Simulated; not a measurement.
Space group P-3m1 (No. 164). a = 3.224 Å, b = 3.224 Å, c = 5.323 Å, α = 90.00°, β = 90.00°, γ = 120.00°
```
atom site symmetry x y z
  Li    2d       3m.  0.6667  0.3333  0.3695
  Mn    1a      -3m.  0.0000  0.0000  0.0000
   O    2d       3m.  0.3333  0.6667  0.2487
```

Equation of state of this Li₂MnO₂ structure (not necessarily the ground state), with shape and atoms relaxed at each volume where symmetry leaves them free. Computed with DFT PBE+U, scalar-relativistic, plane waves, PAW.

Plane waves to 420 eV, a k mesh through Γ of 12×12×6 on the computed 5-atom cell and Gaussian smearing (0.02 eV); U_eff Mn 3.90 eV on the d shells (Löwdin-orthogonalised atomic orbitals); collinear spin.

| V (Å³/atom) | E − E(largest V) (meV/atom) | P (GPa) | gap on mesh (eV) |
| --- | --- | --- | --- |
| 8.430 | 29.74 | 17.28 | 3.01 |
| 8.718 | 3.70 | 11.89 | 2.86 |
| 9.005 | -13.38 | 7.28 | 2.72 |
| 9.293 | -22.82 | 3.36 | 2.59 |
| 9.580 | -25.76 | 0.00 | 2.46 |
| 9.867 | -23.14 | -2.85 | 2.34 |
| 10.155 | -15.82 | -5.26 | 2.23 |
| 10.538 | 0.00 | -7.85 | 2.08 |

Problem. Fit a third-order Birch–Murnaghan equation to E(V).

Solution. V0 = 9.58 Å³/atom, B0 = 102 GPa, B0' = 4.4.

The state reached may not be the lowest one. The cell holds one magnetic atom, so it can only be ferromagnetic; an antiferromagnetic order may lie lower.

Wall times with 5 atoms in the input, where recorded: PBE+U fixed-volume relaxation (7 runs), 55 to 75 s each on one thread (processor not recorded); PBE+U cell relaxation, 68 s on one thread of Arm Neoverse V1. This isn't a like-for-like benchmark. Some hosts were shared, so the times are rough. The program was a development build.
